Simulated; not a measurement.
# PtRh: a faulty run and its cure

Someone meant to compute PtRh with PBE, plane waves and PAW and wrote this input.

```yaml
crystal:
  lattice:
    - [1.370260657, 0.7911203592, 4.4762400203]
    - [-1.370260657, 0.7911203592, 4.4762400203]
    - [0.0, -1.5822407183, 4.4762400203]
  atoms:
    - { symbol: Rh, position: [0.5, 0.5, 0.5] }
    - { symbol: Pt, position: [0.0, 0.0, 0.0] }
basis:
  ecutwfc: 420
kpoints:
  mp_grid: { grid: [18, 18, 18] }
hamiltonian:
  xc: pbe
scf:
  occupations: { method: gaussian, width: 0.1 }
  max_iter: 2
  convergence: { accept_max_iter: true }
  initial_density: { chi_scale: 0, normalization: atom }
output:
  forces: true
  stress: true
  eigenvalues: true
```

The program printed (HF is the Harris–Foulkes energy, dr2 the density residual in eV):

```text
Warning: output.stress: scf.convergence.accept_max_iter lets an SCF close with its threshold on dr2 unmet. What such a close leaves in the stress no threshold then bounds, and a free energy that looks settled does not show it. To mend it, remove scf.convergence.accept_max_iter
basis.fft_grid_basis auto: the FFT boxes are laid along the combinations [[1, 0, -1], [0, 1, -1], [0, 0, 1]] of the cell's own vectors, 2.741, 2.741 and 4.748 Å long. The dense box has 20×20×32 points. Along the cell's own vectors, as sized, it would have 32×32×32, 2.56 times as many. Of the 12 symmetry operations that the crystal satisfies within crystal.symmetry.tolerance (time reversal apart …
Pseudopotential: Rh, paw, valence charge 17, recommended cutoff 420 eV (normal)
Pseudopotential: Pt, paw, valence charge 18, recommended cutoff 420 eV (normal)
Crystal: 2 atoms, lattice volume = 29.115 Å³
Basis set: ecut = 420 eV, 555 PW (Γ), FFT grids on a1−a3, a2−a3, a3, exchange–correlation on 40×40×64 points (8 copies of the dense FFT grid, shifted against one another)
Bands: 22, of which v1, the nominal top of the filled ones, is band 18 counted from 1 (17 counted from 0)
Symmetry: 12 space group operations
Space group: R-3m (ITA 166), of the structure as read, at distance tolerance 3.1e-5 Å
k-points: 580 of 5832
Initial density: superposition of atomic densities
SCF iter   1: HF=-18926.903442 eV  Δρ=1.10e-1  dr2=4.65e0
SCF iter   2: F=-18925.075494 eV  HF=-18926.161040 eV  Δρ=5.71e-2  dr2=1.34e0
stopped at the declared iteration budget: scf.max_iter = 2 spent with dr2 = 1.3e0 eV against the standard gate 1.0e-7 eV (scf.convergence.accept_max_iter; the run is reported unconverged — every observable carries the unconverged density's error)
SCF 1 stopped at its iteration budget after 2 iterations (unconverged): F = -18925.075494 eV  dr2 = 1.34e0
SCF stopped at the declared iteration budget after 2 iterations (unconverged)
Free energy (F): -18925.075494 eV
E sigma→0 (E₀):  -18925.067383 eV
Entropy (-TS):   -0.016222 eV (-8.111 meV/atom)
Fermi energy:    23.259429 eV
--- Forces (eV/Å), atoms counted from 1 ---
  atom   1  Rh     0.00000000     0.00000000    -0.00000000
  atom   2  Pt     0.00000000     0.00000000     0.00000000
--- Stress (GPa, compression-positive) ---
        9.721214       0.000000       0.000000
        0.000000       9.721214      -0.000000
        0.000000      -0.000000       4.757253
  P = ⅓ Tr σ = 8.0666 GPa (80.666 kbar)
```

Problem. Why did this happen?

Solution. The fault is an unconverged density accepted at the iteration limit. The numbers come from a density that isn't self-consistent. The cure is a higher limit and no acceptance.

The change to the input (which also takes the starting density of the reference run):

```diff
 scf:
-  max_iter: 2
-  convergence: { accept_max_iter: true }
-  initial_density: { chi_scale: 0, normalization: atom }
```

The mended run converges, with a pressure of 5.27 GPa, no gap.

Of two timed runs behind this (inputs of 2 atoms; 1 unconverged or failed), the shorter lasted 8.1 s of wall time and the longer 11 s, on 2 threads (processor not recorded). The program was a development build.
